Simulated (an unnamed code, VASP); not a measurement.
# C214N in two plane-wave programs, part 2 of 2

One calculation is typed for both programs; each brings its own data sets. How far apart do they land? The cell is taken from a series of runs on this material, whose earlier steps may have relaxed, scaled, displaced or heated it; both programs get it as it stands.

VASP 6.6.1 and the unnamed code.

So far: Starting point; the unnamed code: single point, PBEsol.

### Step 3. VASP: single point, PBEsol

Level of this step: PBEsol, spin-polarised from a ferromagnetic start; plane waves and PAW (C, N) (VASP).

The same cell, functional, mesh and smearing now go to VASP, with its own data sets.

Lines of VASP's logs that name or quote its potential files are left out.

INCAR

```
SYSTEM = C214N
PREC = Accurate
ENCUT = 520
EDIFF = 1E-06
NELM = 200
ISMEAR = -1
SIGMA = 0.01
LREAL = Auto
ALGO = Normal
GGA = PS
NELECT = 862
NBANDS = 581
ISPIN = 2
MAGMOM = -0 0 0 0 0 0 0 0 0 -0 -0 0 0 0 0 0 0 -0 -0 0 0 0 0 0 -0 0 -0 0 0 0 0 0.02 -0 -0 -0 -0 0 0 0 0 -0 -0 -0 0 0 0 0 0 -0 -0 -0 -0 0 0 0 0 -0 -0 -0 0 0 0 0.02 0 -0 -0 -0 0 0 0 0 0 -0 -0 0 0 0 0 0 0.02 -0 -0 -0 -0 0 0 0 0 -0 -0 -0 0 0 0 0 0 -0 -0 -0 -0 0.01 0 0 0.01 0 -0 -0 0.23 0.23 0.23 -0 0 0 -0 0 0 0 0 -0 -0 -0 0 0.02 0 0 0 -0 -0 -0.01 -0 0.01 0 0.01 0 -0 -0 -0 0 0 0 0.02 0 -0 -0 -0 -0 0 0 0 0 -0 -0 -0 0 0 0.02 0 0 -0 -0 -0 0 0 0 0 0 -0 -0 -0 0 0.02 0 0 0 -0 -0.01 -0 -0 0.01 0.01 0 0 -0 -0 -0 0 0 0.02 0 0 -0 -0 -0 -0 0 0 0 0 -0.01 -0 -0 0 0.02 0 0 0 -0 -0 -0 -0 0 0 0 0 -0
LORBIT = 11
LWAVE = .FALSE.
LCHARG = .FALSE.
ISIF = 2
NUPDOWN = 2
LASPH = .TRUE.
GGA_COMPAT = .FALSE.
```

POSCAR

```
C214N
1.0
   10.6614255216      0.0000000000      0.0000000000
    0.0000000000     10.6614255216      0.0000000000
    0.0000000000      0.0000000000     10.6614255216
C N
214 1
Direct
    0.9999200000      0.0000500000      0.1666900000
    0.9999200000      0.1667600000      0.0000100000
[... 13 atom lines left out ...]
    0.2495600000      0.2496900000      0.5836300000
[... 18 atom lines left out ...]
    0.1674200000      0.3336500000      0.3340300000
    0.1669000000      0.5001000000      0.4999600000
[... 2 atom lines left out ...]
    0.2511500000      0.4177300000      0.4175700000
    0.2511500000      0.5824900000      0.5823300000
[... 2 atom lines left out ...]
    0.1663700000      0.3333200000      0.6667400000
[... 3 atom lines left out ...]
    0.2495600000      0.4164300000      0.7503700000
[... 19 atom lines left out ...]
    0.1674200000      0.6660300000      0.6664100000
[... 14 atom lines left out ...]
    0.3335200000      0.1675500000      0.3340300000
[... 1 atom line left out ...]
    0.4999700000      0.1670300000      0.4999600000
[... 1 atom line left out ...]
    0.4176000000      0.2512800000      0.4175700000
[... 1 atom line left out ...]
    0.5823600000      0.2512800000      0.5823300000
[... 1 atom line left out ...]
    0.3331900000      0.1665000000      0.6667400000
[... 3 atom lines left out ...]
    0.4163000000      0.2496900000      0.7503700000
[... 5 atom lines left out ...]
    0.4999100000      0.5000400000      0.1672200000
    0.4170900000      0.4172200000      0.2508300000
[... 2 atom lines left out ...]
    0.5827000000      0.5828300000      0.2508800000
    0.3345600000      0.3346900000      0.5023300000
    0.3337500000      0.5016100000      0.3338100000
    0.5014800000      0.3338800000      0.3338100000
    0.4078000000      0.5910500000      0.4090100000
    0.5909200000      0.4079300000      0.4090100000
    0.5909200000      0.5910500000      0.5921300000
    0.3331900000      0.3333200000      0.8335600000
    0.3345600000      0.4977300000      0.6653700000
    0.4976000000      0.3346900000      0.6653700000
    0.4999700000      0.5001000000      0.8330300000
[... 1 atom line left out ...]
    0.4176000000      0.5824900000      0.7487800000
    0.5823600000      0.4177300000      0.7487800000
[... 9 atom lines left out ...]
    0.3337500000      0.6662400000      0.4984500000
[... 1 atom line left out ...]
    0.4989300000      0.6657300000      0.3343300000
[... 1 atom line left out ...]
    0.4170900000      0.7492300000      0.5828400000
[... 1 atom line left out ...]
    0.5827000000      0.7491800000      0.4172300000
[... 1 atom line left out ...]
    0.3335200000      0.6660300000      0.8325100000
[... 1 atom line left out ...]
    0.5014800000      0.6662400000      0.6661800000
[... 22 atom lines left out ...]
    0.6659000000      0.1675500000      0.6664100000
[... 14 atom lines left out ...]
    0.6661100000      0.3338800000      0.4984500000
    0.6656000000      0.4990600000      0.3343300000
[... 1 atom line left out ...]
    0.8327100000      0.5000400000      0.5000200000
    0.7491000000      0.4172200000      0.5828400000
    0.7490500000      0.5828300000      0.4172300000
[... 2 atom lines left out ...]
    0.6659000000      0.3336500000      0.8325100000
    0.6661100000      0.5016100000      0.6661800000
[... 14 atom lines left out ...]
    0.6656000000      0.6657300000      0.5010000000
[... 15 atom lines left out ...]
    0.4118300000      0.4119600000      0.5881000000
```

KPOINTS

```
Automatic mesh
0
Gamma
1 1 1
0 0 0
```

PAW data sets: C and N (PBE family, release 64).

Launch:

```console
export OMP_NUM_THREADS=3
mpirun -np 1 vasp_gam
```

Numbers of over 12 decimals in the logs are rounded to 6 here.

Log:

```text
[banner, memory and clock lines left out]
running    1 mpi-ranks, on    1 nodes
[...]
Offloading initialized ...    1 GPUs detected
[...]
|                                                                             |
|               ----> ADVICE to this user running VASP <----                  |
|                                                                             |
|     You enforced a specific xc type in the INCAR file but a different       |
|     [... a line on the potential file left out ...]
|     I HOPE YOU KNOW WHAT YOU ARE DOING!                                     |
|                                                                             |

 LDA part: xc-table for (Slater+PW92), standard interpolation
 POSCAR, INCAR and KPOINTS ok, starting setup
[...]
entering main loop
       N       E                     dE             d eps       ncg     rms          rms(c)
DAV:   1     0.608130303117E+04    0.60813E+04   -0.52545E+05  2332   0.155E+03
DAV:   2    -0.152320121913E+04   -0.76045E+04   -0.71150E+04  3038   0.355E+02
DAV:   3    -0.210925386671E+04   -0.58605E+03   -0.57922E+03  2912   0.935E+01
DAV:   4    -0.212353565616E+04   -0.14282E+02   -0.14211E+02  2912   0.156E+01
DAV:   5    -0.212389651245E+04   -0.36086E+00   -0.36002E+00  2928   0.232E+00BRMIX: very serious problems
 the old and the new charge density differ
 old charge density:   861.00000 new  862.00000
    0.592E+01
DAV:   6    -0.206810437302E+04    0.55792E+02   -0.40503E+01  2720   0.782E+00    0.348E+01
DAV:   7    -0.204896287854E+04    0.19141E+02   -0.49775E+01  2736   0.865E+00    0.755E+00
DAV:   8    -0.204916808106E+04   -0.20520E+00   -0.21688E+00  2896   0.189E+00    0.410E+00
DAV:   9    -0.204913905007E+04    0.29031E-01   -0.23747E-01  2880   0.788E-01    0.800E-01
[...]
DAV:  13    -0.204914116171E+04   -0.82233E-04   -0.18120E-04  2944   0.217E-02    0.360E-02
DAV:  14    -0.204914119459E+04   -0.32877E-04   -0.36202E-05  2952   0.106E-02    0.163E-02
DAV:  15    -0.204914119550E+04   -0.91424E-06   -0.80604E-06  2696   0.420E-03
   1 F= -.20491412E+04 E0= -.20491412E+04  d E =-.272326E-13  mag=     2.0000
```

From OUTCAR (step 3):

```text
 magnetization (x)
# of ion       s       p       d       tot
------------------------------------------
    1       -0.000  -0.000   0.000  -0.000
    2       -0.000   0.000   0.000   0.000
    3       -0.000   0.000   0.000   0.000
    4        0.000   0.000   0.000   0.000
    5        0.000   0.000   0.000   0.000
    6        0.000   0.000   0.000   0.000
[...]
213        0.000   0.001   0.000   0.001
  214        0.000   0.001   0.000   0.001
  215       -0.002   0.001   0.000  -0.001
--------------------------------------------------
tot          0.135   1.104   0.000   1.239
```

The run ends at a pressure of 3.29 GPa, with forces up to 1.3 eV/Å.

### Step 4. Side by side

Known differences besides the potentials themselves: VASP starts from the moments at which the unnamed code ended; the cutoff is 420 eV in the unnamed code and 520 eV in VASP (PREC = Accurate, projectors in real space); the unnamed code makes its cores anew for this functional, VASP keeps those of its PBE data sets; site moments are counted in spheres of each program's own size. Total energies have different zeros and are not compared.

Both answers:

| quantity | unnamed code | VASP | difference |
| --- | --- | --- | --- |
| total moment, fixed by the input (μB) | 2.00 | 2.00 | 0.00 |
| moment on C108 (μB) | 0.23 | 0.31 | -0.08 |
| moment on C109 (μB) | 0.23 | 0.31 | -0.08 |
| moment on C110 (μB) | 0.23 | 0.31 | -0.08 |

Forces on 7 of the 215 atoms, those with the largest forces and the largest differences (eV/Å; atoms numbered as in POSCAR):

| atom | unnamed code x, y, z | VASP x, y, z |
| --- | --- | --- |
| C105 | -0.037, -0.037, 0.425 | -0.045, -0.045, 0.407 |
| C108 | 1.258, -0.130, 0.130 | 1.275, -0.144, 0.142 |
| C109 | -0.130, 1.258, 0.130 | -0.144, 1.275, 0.142 |
| C110 | -0.130, -0.130, -1.258 | -0.143, -0.143, -1.276 |
| C112 | -0.037, -0.425, 0.037 | -0.045, -0.407, 0.045 |
| C113 | -0.425, -0.037, 0.037 | -0.407, -0.045, 0.045 |
| N215 | -0.409, -0.409, 0.409 | -0.405, -0.405, 0.405 |

The forces differ by 5.6 meV/Å r.m.s., which is 5.2 % of the r.m.s. force of 0.109 eV/Å (both taken over all components). The cell carries a charge of -1 e against a uniform background, so its pressure also hangs on how the neutralising background is counted, and in a defect's cell a gap may be the spacing between its levels.

### Step 5. Outcome

| Property | Result |
| --- | --- |
| r.m.s. force difference (single point, PBEsol) | 5.6 meV/Å |

What this shows: The r.m.s. force difference is 5.6 meV/Å (single point, PBEsol), within the 12 meV/Å picked in this series as the mark of a large difference. How closely two codes agree says nothing of how well the functional describes the real material.

[Lines on the potential files, build, host, timing and source positions are cut from VASP's logs without a mark.]

[Logs are printed without paths, hosts, clocks, repeated set-up lines and the standing remarks that a program may print on its own settings, such as how far it seeks lower states.]

[Hosts, paths, dates, database ids (printed as entryN), source tags and the programs' standing remarks are cut or masked in the printed files.]

[VASP runs that did not converge can be left out without a line of their own.]
